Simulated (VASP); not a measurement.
The system is InP.

```
In P
1.0
     4.16811    0.00000    0.00000
    -2.08406    3.60969    0.00000
     0.00000    0.00000    6.83999
In P
2 2
Direct
  0.33333 0.66667 0.00020
  0.66667 0.33333 0.50020
  0.33333 0.66667 0.37480
  0.66667 0.33333 0.87480
```

Measurements of this composition are mostly on another form, of space group No. 216.

Base run:

* Program: VASP 6.6.1
* Functional: TB-mBJ
* Potentials or basis: VASP PAW PBE potentials, release 64 (In_d, P)
* Cutoff: 520 eV
* k mesh: 8 × 8 × 4
* Occupations: gaussian, width 0.02 eV
* Spin: no spin polarisation

Its results: band gap on the k mesh 1.61 eV, direct.

Q: The run is repeated on the same cell with these changes: functional from TB-mBJ to r2SCAN. What comes out?

A: Band gap on the k mesh 1.11 eV, direct.

Caveats: spin-orbit coupling is left out, which moves the levels of the heavy elements.

Wall times with 4 atoms in the input: TB-mBJ band structure, 3.1 min; r2SCAN band structure, 6.4 min. They ran on one MPI rank of Intel Xeon 6975P-C (Granite Rapids). This isn't a like-for-like benchmark. The hosts were shared with other jobs, which can slow a run.
